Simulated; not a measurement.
# CaZn2N2: normal modes, part 3 of 3

The task, for CaZn2N2: relax the cell and compute the harmonic modes.

DFT PBEsol, scalar-relativistic, plane waves, PAW. The steps go on from the part before.

## Step 5: The reference: the undisturbed cell on the scan's mesh

input.yaml

```yaml
crystal:
  lattice:
    - [-3.4232682818, 0.0, 0.0]
    - [0.0, 5.9292745921, 0.0]
    - [1.7116341409, -2.964637296, -5.9435752108]
  atoms:
    - { symbol: Ca, position: [0.25, 0.25, 0.5] }
    - { symbol: Ca, position: [0.75, 0.75, 0.5] }
    - { symbol: Zn, position: [0.4304854353, 0.097152102, 0.8609708706] }
    - { symbol: Zn, position: [0.9304854353, 0.597152102, 0.8609708706] }
    - { symbol: Zn, position: [0.5695145647, 0.902847898, 0.1390291294] }
    - { symbol: Zn, position: [0.0695145647, 0.402847898, 0.1390291294] }
    - { symbol: "N", position: [0.1200320168, 0.7866986834, 0.2400640335] }
    - { symbol: "N", position: [0.6200320168, 0.2866986834, 0.2400640335] }
    - { symbol: "N", position: [0.8799679832, 0.2133013166, 0.7599359665] }
    - { symbol: "N", position: [0.3799679832, 0.7133013166, 0.7599359665] }
basis:
  ecutwfc: 420
kpoints:
  mp_grid: { grid: [8, 8, 8] }
hamiltonian:
  xc: pbesol
scf:
  occupations: { method: gaussian, width: 0.05 }
output:
  forces: true
  stress: true
  eigenvalues: true
```

Run with:

```
$ dft run input.yaml --threads 2 --pin off --max-ram 5120MiB --backend cpu --events-out ev --progress --plain --runs-dir out
```

Log:

```text
Warning: RAYON_NUM_THREADS=2 ignored (pool sized by the plan → 2); use --threads N
Engine: dft, aarch64-unknown-linux-gnu
Pseudopotentials: kind: paw
Pseudopotential: Ca, paw, valence charge 10, recommended cutoff 420 eV (normal), Ca.paw
Pseudopotential: Zn, paw, valence charge 12, recommended cutoff 420 eV (normal), Zn.paw
Pseudopotential: N, paw, valence charge 5, recommended cutoff 420 eV (normal), N.paw
Functional definition: PBEsol
  exchange = pbesol_x
  correlation = pbesol_c
Crystal: 10 atoms, lattice volume = 120.640 Å³
Basis set: ecut = 420 eV, 2343 PW (Γ), exchange–correlation on 48×80×96 points (8 copies of the dense FFT grid, shifted against one another)
Bands: 54, of which v1, the nominal top of the filled ones, is band 44 counted from 1 (43 counted from 0)
Symmetry: 8 space group operations
Space group: P-3m1 (ITA 164), of the structure as read, at distance tolerance 4.9e-5 Å
k-points: 150 of 512
Non-local potential: Ca, projectors of the file, l = 0: 3, l = 1: 2, l = 2: 2
Non-local potential: Zn, projectors of the file, l = 0: 2, l = 1: 2, l = 2: 3, l = 3: 1
Non-local potential: N, projectors of the file, l = 0: 2, l = 1: 2, l = 2: 1
PAW form: soft (Blöchl's): semilocal exchange-correlation on the pseudo side does not see the compensation charge
PAW frozen core: Ca, regenerated for the run's functional, and the local potential with it (the file was generated under x = pbe(κ = 0.804, μ = 0.2195149727645171), c = pbe(β = 0.06672455060314922))
PAW frozen core: Zn, regenerated for the run's functional, and the local potential with it (the file was generated under x = pbe(κ = 0.804, μ = 0.2195149727645171), c = pbe(β = 0.06672455060314922))
PAW frozen core: N, regenerated for the run's functional, and the local potential with it (the file was generated under x = pbe(κ = 0.804, μ = 0.2195149727645171), c = pbe(β = 0.06672455060314922))
PAW one-centre angular grid: Ca, 110 points (default); XC on 64 Gauss nodes
PAW one-centre angular grid: Zn, 590 points (default); XC on 64 Gauss nodes
PAW one-centre angular grid: N, 110 points (default); XC on 64 Gauss nodes
Initial density: superposition of atomic densities (neutral atoms: chi_scale 0, normalization atom), corrected by the library's trained network
Initial wavefunctions: pseudopotential atomic-orbital guess
Functional: x = pbesol(κ = 0.804, μ = 0.12345679012345678), c = pbesol(β = 0.046)
SCF iter   1: F=—  HF=-18229.885398 eV  |F-HF|=—  |Δ(HF+E_count)|=         —  Δρ=1.30e-2  dr2=2.12e-1  ethr=1.77e-3  ⟨swp⟩=9.5  Hψ=38491  notcnv=0  defer=57
preconditioner: auto → Resta (q_TF=auto, 2.589 Å⁻¹)  ε∞=7.0  [insulator: Δε(μ)=0.674 eV  Ē_g=12.620 eV  σ=0.050 eV  W_gap=1.00  n_scr=38 (ndim 8)  ℏωp=31.0 eV  f_vac=0.000  D(μ)=0.00/eV (n_scr^D=0)  ε∞_Penn≈7.0]
SCF iter   2: F=—  HF=-18229.829438 eV  |F-HF|=—  |Δ(HF+E_count)|=   5.60e-2  Δρ=2.22e-3  dr2=5.76e-3  ethr=2.41e-4  ⟨swp⟩=2.1  Hψ=15166  notcnv=0  defer=583
SCF iter   3: F=—  HF=-18229.828285 eV  |F-HF|=—  |Δ(HF+E_count)|=   1.15e-3  Δρ=1.31e-3  dr2=1.70e-3  ethr=6.55e-6  ⟨swp⟩=2.6  Hψ=14215  notcnv=0  defer=433
automatic band count: iteration 3 solves 53 bands in place of 54: the levels show a gap, and the empty bands left out lie too high to hold charge; the band table lists the bands solved (type scf.n_extra_bands for more)
SCF iter   4: F=—  HF=-18229.828121 eV  |F-HF|=—  |Δ(HF+E_count)|=   1.63e-4  Δρ=6.74e-4  dr2=3.43e-4  ethr=1.93e-6  ⟨swp⟩=2.0  Hψ=13308  notcnv=0  defer=433
SCF iter   5: F=—  HF=-18229.827957 eV  |F-HF|=—  |Δ(HF+E_count)|=   1.65e-4  Δρ=1.85e-4  dr2=4.28e-5  ethr=3.90e-7  ⟨swp⟩=2.0  Hψ=12317  notcnv=0  defer=433
SCF iter   6: F=—  HF=-18229.827995 eV  |F-HF|=—  |Δ(HF+E_count)|=   3.83e-5  Δρ=5.90e-5  dr2=3.42e-6  ethr=4.86e-8  ⟨swp⟩=2.2  Hψ=11811  notcnv=0  defer=433
SCF iter   7: F=-18229.827996 eV  HF=-18229.827996 eV  |F-HF|=5.52e-8  |Δ(HF+E_count)|=   8.02e-7  Δρ=9.79e-6  dr2=9.92e-8  ethr=1.14e-10  ⟨swp⟩=8.7  Hψ=37839  notcnv=0
SCF 1 converged in 7 iterations: F = -18229.827996 eV  dr2 = 9.92e-8
SCF converged after 7 iterations
Free energy (F): -18229.827996 eV
Harris-Foulkes:  -18229.827996 eV  (|F-HF|=5.52e-8)
Internal energy: -18229.827996 eV  (E = F + TS)
E sigma→0 (E₀):  -18229.827996 eV
Fermi energy:    10.992394 eV
--- Per-component energies (eV) ---
  E_band       = 105.812761
  E_kinetic    = 1602.691652
  E_local      = -8312.433302  (includes V_loc(G=0)·N_el)
  E_nonlocal   = 2773.544615
  E_hartree    = 3344.278500
  E_xc         = -1057.598137
  E_vxc        = -861.765518  (∫ρ·V_xc dr)
  E_paw        = -9323.268279  (= ΣΔE_a)
  E_vpaw       = -1784.797729  (= ΣTr[D̂ρ^β])
  E_aug_tail   = -0.001205  (compensation charges beyond the density's cutoff)
  E_ewald      = -7260.581243
  E_core_change = 3.539404  (= ΣΔE_core)
  E_smearing   = -0.000000  (= −TS)
  E_closure    = 0.000000  (closes the sum)
  Σ components = -18229.827996   (vs F -18229.827996, Δ=0.00e0)
--- Forces (eV/Å), atoms counted from 1 ---
  atom   1  Ca     0.00000000     0.00000000     0.00000000
  atom   2  Ca     0.00000000     0.00000000     0.00000000
  atom   3  Zn     0.00000000     0.00008174    -0.00151332
  atom   4  Zn     0.00000000     0.00008174    -0.00151332
  atom   5  Zn     0.00000000    -0.00008174     0.00151332
  atom   6  Zn     0.00000000    -0.00008174     0.00151332
  atom   7  N      0.00000000     0.00010923    -0.00390663
  atom   8  N      0.00000000     0.00010923    -0.00390663
  atom   9  N      0.00000000    -0.00010923     0.00390663
  atom  10  N      0.00000000    -0.00010923     0.00390663
  max |Σ_I F_I| component: 6.25e-17 eV/Å
--- Stress (GPa, compression-positive) ---
        0.010880      -0.000000      -0.000000
       -0.000000       0.005027      -0.002013
       -0.000000      -0.002013       0.029000
  P = ⅓ Tr σ = 0.0150 GPa (0.150 kbar)
--- Band table (eV; the first three rows and the last of 150) ---
  k-point 0: bands = ["-28.5144", "-28.4520", "-10.0441", "-9.9095", "-9.7067", "-9.5880", "-9.4757", "-9.4757", "-4.0760", "-3.0043", "-2.7452", "-2.4756", "3.3955", "3.6026", "3.6027", "3.7554", "3.7554", "3.7671", "3.9641", "4.0465", "4.0501", "4.1189", "4.2334", "4.2335", "4.2976", "4.3295", "4.3444", "4.4626", "4.7891", "4.7891", "4.8033", "4.9178", "5.1732", "5.5359", "6.1503", "7.8185", "8.0257", "9.5972", "9.5973", "9.5977", "9.7095", "10.4105", "10.6019", "10.6021", "11.3806", "13.0545", "13.8933", "14.1371", "14.5128", "14.6520", "15.5906", "15.5906", "16.7109"]
  k-point 1: bands = ["-28.5143", "-28.4520", "-10.0445", "-9.9117", "-9.7065", "-9.5880", "-9.4757", "-9.4757", "-4.0307", "-2.9852", "-2.7979", "-2.4970", "3.4249", "3.5969", "3.5969", "3.7603", "3.7603", "3.7640", "3.9222", "3.9667", "4.0345", "4.1139", "4.2378", "4.2379", "4.2985", "4.3503", "4.4258", "4.4594", "4.7853", "4.7853", "4.8003", "4.9190", "5.2728", "5.4699", "6.2437", "7.8234", "8.0658", "9.5389", "9.5496", "9.6287", "9.6288", "10.0602", "10.5553", "10.5555", "11.7503", "13.0167", "13.8258", "14.3525", "14.5852", "14.7501", "15.5774", "15.5774", "16.7792"]
  k-point 2: bands = ["-28.5143", "-28.4520", "-10.0457", "-9.9172", "-9.7058", "-9.5880", "-9.4757", "-9.4757", "-3.9018", "-2.9448", "-2.9308", "-2.5572", "3.5037", "3.5839", "3.5840", "3.7523", "3.7562", "3.7712", "3.7712", "3.9740", "3.9965", "4.1013", "4.2482", "4.2483", "4.3004", "4.3645", "4.4518", "4.5153", "4.7760", "4.7760", "4.7930", "4.9220", "5.3496", "5.5317", "6.4473", "7.8388", "8.1744", "9.1391", "9.4231", "9.5172", "9.7197", "9.7198", "10.4276", "10.4278", "12.3480", "12.9663", "13.6872", "14.6748", "14.7297", "15.1416", "15.5438", "15.5438", "16.9587"]
  k-point 149: bands = ["-28.4520", "-28.4520", "-10.0457", "-10.0457", "-9.7058", "-9.7058", "-9.5880", "-9.5880", "-2.9308", "-2.9308", "-2.5572", "-2.5572", "3.5037", "3.5037", "3.7562", "3.7562", "3.9740", "3.9740", "3.9965", "3.9965", "4.1013", "4.1013", "4.3004", "4.3004", "4.3645", "4.3645", "4.4518", "4.4518", "4.7930", "4.7930", "4.9220", "4.9220", "5.3497", "5.3497", "6.4473", "6.4473", "7.8388", "7.8388", "8.1743", "8.1743", "9.1391", "9.1391", "9.4230", "9.4230", "12.9662", "12.9662", "14.6748", "14.6748", "15.1416", "15.1416", "17.0633", "17.0633", "17.3635"]
```

It took 33 s on 2 threads of Arm Neoverse V1, shared host; peak memory 0.87 GiB.

The cell is repeated 2 times, 10 atoms in all. Reference values: F = -18229.8280 eV; pressure 0.01 GPa; largest force 0.004 eV/Å; gap on the mesh 0.78 eV.

## Step 6: The same system, input altered

Changes to input.yaml since step 5:

```diff
@@ -18,2 +18,3 @@
   ecutwfc: 420
+  xc_grid: 2
 kpoints:
@@ -24,5 +25,7 @@
   occupations: { method: gaussian, width: 0.05 }
+  mixing: { algorithm: broyden, beta: 0.9 }
 output:
   forces: true
+  eigenvalues: true
   stress: true
-  eigenvalues: true
+total_charge: 1
```

Run with:

```
$ dft run input.yaml --threads 2 --pin off --max-ram 5120MiB --backend cpu --events-out ev --progress --plain --runs-dir out
```

Log, cut to the lines that bear on the results:

```text
Warning: RAYON_NUM_THREADS=2 ignored (pool sized by the plan → 2); use --threads N
[...]
[... 5 set-up lines as earlier in the session ...]
[...]
Crystal: 10 atoms, lattice volume = 120.640 Å³
[...]
  atom   5  Zn     0.00000000    -0.00409180     0.06137863
  atom   6  Zn     0.00000000    -0.00409180     0.06137863
  atom   7  N     -0.00000000     0.00188906     0.38174173
  atom   8  N     -0.00000000     0.00188906     0.38174173
[...]
--- Stress (GPa, compression-positive) ---
        4.522275       0.000000       0.000000
        0.000000       4.509612       0.013378
        0.000000       0.013378       6.793418
  P = ⅓ Tr σ = 5.2751 GPa (52.751 kbar)
--- Band table (eV; the first three rows and the last of 150) ---
[...]
```

Run time: 42 s. Hardware: 2 threads of Arm Neoverse V1, shared host; peak memory 0.87 GiB.

## Step 7: A look at that input

This run ends as converged. That alone doesn't make the input a sound one.

Look at the input: total_charge is 1. The net charge is not the one intended, so the run treats another number of electrons.

To undo it: delete total_charge (the default then holds).

```tsv
run	ending	energy change	pressure (GPa)	gap (eV)	force (eV/Å)	cycles	time
step 5	converged	-	0.0	0.78	0.00	7	33 s
altered	converged	not comparable	5.3	0.00	0.38	12	42 s
```

After a change of charge the difference of the totals has no physical meaning; the pressure goes from 0.0 to 5.3 GPa, the Fermi level moves into a band, so no gap parts filled from empty levels (it was 0.78 eV) and the largest force goes from 0.00 to 0.38 eV/Å. A charged periodic cell is neutralised by a uniform background, so its energy and pressure also depend on the cell's size.

## Step 8: Normal modes

Changes to input.yaml since step 5:

```diff
@@ -25,4 +25,8 @@
 output:
-  forces: true
-  stress: true
   eigenvalues: true
+phonons:
+  method: fd
+  supercell: [1, 1, 1]
+  amplitude: 0.02
+  eigenvectors: true
+  dielectric: false
```

Run with:

```
$ dft run input.yaml --threads 2 --pin off --max-ram 5120MiB --backend cpu --events-out ev --progress --plain --runs-dir out
```

Log:

```text
Warning: RAYON_NUM_THREADS=2 ignored (pool sized by the plan → 2); use --threads N
[... 8 set-up lines as earlier in the session ...]
Crystal: 10 atoms, lattice volume = 120.640 Å³
Basis set: ecut = 420 eV, 2343 PW (Γ), exchange–correlation on 48×80×96 points (8 copies of the dense FFT grid, shifted against one another)
Bands: 54, of which v1, the nominal top of the filled ones, is band 44 counted from 1 (43 counted from 0)
[... 1 set-up line as earlier in the session ...]
k-points: 150 of 512
[... 13 set-up lines as earlier in the session ...]
SCF iter   1: F=—  HF=-18229.885398 eV  |F-HF|=—  |Δ(HF+E_count)|=         —  Δρ=1.30e-2  dr2=2.12e-1  ethr=1.77e-3  ⟨swp⟩=9.5  Hψ=38491  notcnv=0  defer=57
preconditioner: auto → Resta (q_TF=auto, 2.589 Å⁻¹)  ε∞=7.0  [insulator: Δε(μ)=0.674 eV  Ē_g=12.620 eV  σ=0.050 eV  W_gap=1.00  n_scr=38 (ndim 8)  ℏωp=31.0 eV  f_vac=0.000  D(μ)=0.00/eV (n_scr^D=0)  ε∞_Penn≈7.0]
SCF iter   2: F=—  HF=-18229.829438 eV  |F-HF|=—  |Δ(HF+E_count)|=   5.60e-2  Δρ=2.22e-3  dr2=5.76e-3  ethr=2.41e-4  ⟨swp⟩=2.1  Hψ=15166  notcnv=0  defer=583
SCF iter   3: F=—  HF=-18229.828285 eV  |F-HF|=—  |Δ(HF+E_count)|=   1.15e-3  Δρ=1.31e-3  dr2=1.70e-3  ethr=6.55e-6  ⟨swp⟩=2.6  Hψ=14221  notcnv=0  defer=583
SCF iter   4: F=—  HF=-18229.828121 eV  |F-HF|=—  |Δ(HF+E_count)|=   1.63e-4  Δρ=6.74e-4  dr2=3.43e-4  ethr=1.93e-6  ⟨swp⟩=2.0  Hψ=13308  notcnv=0  defer=583
SCF iter   5: F=—  HF=-18229.827957 eV  |F-HF|=—  |Δ(HF+E_count)|=   1.65e-4  Δρ=1.85e-4  dr2=4.28e-5  ethr=3.90e-7  ⟨swp⟩=2.0  Hψ=12317  notcnv=0  defer=583
SCF iter   6: F=—  HF=-18229.827995 eV  |F-HF|=—  |Δ(HF+E_count)|=   3.82e-5  Δρ=5.90e-5  dr2=3.43e-6  ethr=4.86e-8  ⟨swp⟩=2.2  Hψ=11834  notcnv=0  defer=583
SCF iter   7: F=—  HF=-18229.827996 eV  |F-HF|=—  |Δ(HF+E_count)|=   1.00e-6  Δρ=9.79e-6  dr2=9.90e-8  ethr=3.89e-9  ⟨swp⟩=2.6  Hψ=12325  notcnv=0  defer=583
SCF iter   8: F=—  HF=-18229.827996 eV  |F-HF|=—  |Δ(HF+E_count)|=   6.35e-8  Δρ=2.82e-6  dr2=1.08e-8  ethr=1.13e-10  ⟨swp⟩=2.3  Hψ=11653  notcnv=0  defer=583
SCF iter   9: F=-18229.827996 eV  HF=-18229.827996 eV  |F-HF|=1.46e-11  |Δ(HF+E_count)|=   1.67e-9  Δρ=7.68e-7  dr2=5.85e-10  ethr=1.14e-12  ⟨swp⟩=8.9  Hψ=39721  notcnv=0
SCF 1 converged in 9 iterations: F = -18229.827996 eV  dr2 = 5.85e-10
Symmetry: 2 space group operations
k-points: 150 of 512 (time reversal used)
[... 2 set-up lines as earlier in the session ...]
iter 1 solved again at ethr=3.60e-6 eV; its pass at ethr=3.10e-3 eV (dr2=3.17e-3 eV) is discarded
[... 1 line left out ...]
preconditioner: auto → Resta (q_TF=auto, 2.589 Å⁻¹)  ε∞=7.0  [insulator: Δε(μ)=0.778 eV  Ē_g=12.645 eV  σ=0.050 eV  W_gap=1.00  n_scr=38 (ndim 8)  ℏωp=31.0 eV  f_vac=0.000  D(μ)=0.00/eV (n_scr^D=0)  ε∞_Penn≈7.0]
[... 9 lines left out ...]
SCF 2 converged in 10 iterations: F = -18229.826314 eV  dr2 = 1.51e-11
Symmetry: 1 space group operations
k-points: 260 of 512 (time reversal used)
[... 11 lines left out ...]
SCF 3 converged in 10 iterations: F = -18229.826593 eV  dr2 = 4.57e-11
[... 2 lines left out ...]
preconditioner: auto → Resta (q_TF=auto, 2.589 Å⁻¹)  ε∞=7.0  [insulator: Δε(μ)=0.775 eV  Ē_g=12.645 eV  σ=0.050 eV  W_gap=1.00  n_scr=38 (ndim 8)  ℏωp=31.0 eV  f_vac=0.000  D(μ)=0.00/eV (n_scr^D=0)  ε∞_Penn≈7.0]
[... 9 lines left out ...]
SCF 4 converged in 10 iterations: F = -18229.826034 eV  dr2 = 3.70e-11
[... 2 lines left out ...]
preconditioner: auto → Resta (q_TF=auto, 2.589 Å⁻¹)  ε∞=7.0  [insulator: Δε(μ)=0.775 eV  Ē_g=12.646 eV  σ=0.050 eV  W_gap=1.00  n_scr=38 (ndim 8)  ℏωp=31.0 eV  f_vac=0.000  D(μ)=0.00/eV (n_scr^D=0)  ε∞_Penn≈7.0]
[... 6 lines left out ...]
SCF 5 converged in 7 iterations: F = -18229.826106 eV  dr2 = 4.47e-11
[... 2 lines left out ...]
preconditioner: auto → Resta (q_TF=auto, 2.589 Å⁻¹)  ε∞=7.0  [insulator: Δε(μ)=0.773 eV  Ē_g=12.648 eV  σ=0.050 eV  W_gap=1.00  n_scr=38 (ndim 8)  ℏωp=31.0 eV  f_vac=0.000  D(μ)=0.00/eV (n_scr^D=0)  ε∞_Penn≈7.0]
[... 9 lines left out ...]
SCF 6 converged in 10 iterations: F = -18229.826418 eV  dr2 = 3.51e-11
[... 2 lines left out ...]
preconditioner: auto → Resta (q_TF=auto, 2.589 Å⁻¹)  ε∞=7.0  [insulator: Δε(μ)=0.779 eV  Ē_g=12.644 eV  σ=0.050 eV  W_gap=1.00  n_scr=38 (ndim 8)  ℏωp=31.0 eV  f_vac=0.000  D(μ)=0.00/eV (n_scr^D=0)  ε∞_Penn≈7.0]
[... 6 lines left out ...]
SCF 7 converged in 7 iterations: F = -18229.826363 eV  dr2 = 3.90e-11
[... 11 lines left out ...]
SCF 8 converged in 10 iterations: F = -18229.825847 eV  dr2 = 1.60e-11
[... 8 lines left out ...]
SCF 9 converged in 7 iterations: F = -18229.825788 eV  dr2 = 2.95e-11
[... 5 lines left out ...]
SCF iter   5: F=—  HF=-18229.826467 eV  |F-HF|=—  |Δ(HF+E_count)|=   7.15e-6  Δρ=2.57e-5  dr2=5.50e-7  ethr=3.53e-9  ⟨swp⟩=2.0  Hψ=21364  notcnv=0  defer=786
SCF iter   6: F=—  HF=-18229.826466 eV  |F-HF|=—  |Δ(HF+E_count)|=   1.12e-7  Δρ=1.08e-5  dr2=1.23e-7  ethr=6.25e-10  ⟨swp⟩=2.0  Hψ=21364  notcnv=0  defer=786
SCF iter   7: F=—  HF=-18229.826466 eV  |F-HF|=—  |Δ(HF+E_count)|=   8.05e-9  Δρ=3.40e-6  dr2=1.56e-8  ethr=1.40e-10  ⟨swp⟩=2.3  Hψ=22076  notcnv=0  defer=786
SCF iter   8: F=—  HF=-18229.826466 eV  |F-HF|=—  |Δ(HF+E_count)|=   1.01e-9  Δρ=1.11e-6  dr2=2.08e-9  ethr=1.77e-11  ⟨swp⟩=3.0  Hψ=23958  notcnv=0  defer=786
SCF iter   9: F=—  HF=-18229.826466 eV  |F-HF|=—  |Δ(HF+E_count)|=  1.53e-10  Δρ=6.19e-7  dr2=4.63e-10  ethr=2.36e-12  ⟨swp⟩=2.0  Hψ=21894  notcnv=0  defer=786
SCF iter  10: F=-18229.826466 eV  HF=-18229.826466 eV  |F-HF|=1.09e-11  |Δ(HF+E_count)|=  8.37e-11  Δρ=1.77e-7  dr2=4.31e-11  ethr=1.00e-12  ⟨swp⟩=3.0  Hψ=50988  notcnv=0
SCF 10 converged in 10 iterations: F = -18229.826466 eV  dr2 = 4.31e-11
iter 1 solved again at ethr=2.46e-9 eV; its pass at ethr=3.10e-3 eV (dr2=2.17e-6 eV) is discarded
SCF iter   1: F=—  HF=-18229.826563 eV  |F-HF|=—  |Δ(HF+E_count)|=         —  Δρ=5.82e-5  dr2=1.26e-6  ethr=2.46e-9  ⟨swp⟩=3.0  Hψ=53558  notcnv=0  defer=935
preconditioner: auto → Resta (q_TF=auto, 2.589 Å⁻¹)  ε∞=7.0  [insulator: Δε(μ)=0.776 eV  Ē_g=12.646 eV  σ=0.050 eV  W_gap=1.00  n_scr=38 (ndim 8)  ℏωp=31.0 eV  f_vac=0.000  D(μ)=0.00/eV (n_scr^D=0)  ε∞_Penn≈7.0]
SCF iter   2: F=—  HF=-18229.826598 eV  |F-HF|=—  |Δ(HF+E_count)|=   3.48e-5  Δρ=2.75e-5  dr2=2.95e-7  ethr=1.44e-9  ⟨swp⟩=2.2  Hψ=20997  notcnv=0  defer=935
SCF iter   3: F=—  HF=-18229.826598 eV  |F-HF|=—  |Δ(HF+E_count)|=   1.33e-9  Δρ=1.07e-5  dr2=7.20e-8  ethr=3.36e-10  ⟨swp⟩=2.0  Hψ=21991  notcnv=0  defer=935
Step cancelled. What follows is not a result of the run: it is the report of the last solve that finished, which converged after 10 SCF iterations.
Free energy (F): -18229.826466 eV
Harris-Foulkes:  -18229.826466 eV  (|F-HF|=1.09e-11)
Internal energy: -18229.826466 eV  (E = F + TS)
E sigma→0 (E₀):  -18229.826466 eV
Fermi energy:    10.998423 eV
--- Per-component energies (eV) ---
  E_band       = 105.874695
  E_kinetic    = 1602.750971
  E_local      = -8317.077485  (includes V_loc(G=0)·N_el)
  E_nonlocal   = 2773.526432
  E_hartree    = 3346.600759
  E_xc         = -1057.629292
  E_vxc        = -861.805793  (∫ρ·V_xc dr)
  E_paw        = -9323.237409  (= ΣΔE_a)
  E_vpaw       = -1784.719835  (= ΣTr[D̂ρ^β])
  E_aug_tail   = -0.001202  (compensation charges beyond the density's cutoff)
  E_ewald      = -7258.298645
  E_core_change = 3.539404  (= ΣΔE_core)
  E_smearing   = -0.000000  (= −TS)
  E_closure    = 0.000000  (closes the sum)
  Σ components = -18229.826466   (vs F -18229.826466, Δ=0.00e0)
--- Forces (eV/Å), atoms counted from 1 ---
  atom   1  Ca     0.00579924     0.00517942    -0.00175202
  atom   2  Ca     0.01353845    -0.00549892     0.00082665
  atom   3  Zn    -0.00003792    -0.00349656    -0.00065372
  atom   4  Zn     0.00002760     0.00368599     0.00745406
  atom   5  Zn     0.06798436     0.01723495     0.01956441
  atom   6  Zn     0.00575158    -0.01513856     0.00904401
  atom   7  N     -0.12089507    -0.00232519    -0.09229911
  atom   8  N      0.01715207     0.00049288    -0.00693926
  atom   9  N      0.00112913    -0.01269429     0.02561864
  atom  10  N      0.00955080     0.01256029     0.03913299
  max |Σ_I F_I| component: 3.37e-6 eV/Å
End of that report.
Error: SIGTERM received: cancelled by the caller after 3 completed SCF iterations
```

It took 11 min on 2 threads of Arm Neoverse V1, shared host.

It was stopped at the time limit.

## Step 9: What came out

This closing draws on all 3 parts. Changes of volume or cell count from the first structure of part 1.

```
                                                                                                                                  quantity                                                                       value
                                                                                                                              relaxed cell  a = 3.423 Å, b = 3.423 Å, c = 5.944 Å, α = 90.00°, β = 90.00°, γ = 120.00°
                                                                                                                      space group (0.01 Å)                                                             P-3m1 (No. 164)
                                                                                                                                    volume                                                               12.06 Å³/atom
                                                                   formation energy (elements from runs with the same settings, not shown)                                                               -0.49 eV/atom
                                                                                    zone-centre modes of this cell by finite displacements                                                                     timeout
step 4, run with mp_grid.shift [0.5, 0.5, 0.5], occupations.method cold, occupations.width 0.3, eigensolver.kind davidson (against step 3)                -0.1 meV/atom; the gap on the mesh goes from 0.78 to 1.24 eV
                                    step 6, run with xc_grid 2, mixing.algorithm broyden, mixing.beta 0.9, total_charge 1 (against step 5)                                converged, 12 SCF cycles; not a sound result
```

What this shows: The cell shrank by 2.1 % in volume on relaxing. 

The gaps are Kohn-Sham values of a semilocal functional, not quasiparticle or optical gaps. Such gaps usually fall short of the measured ones.
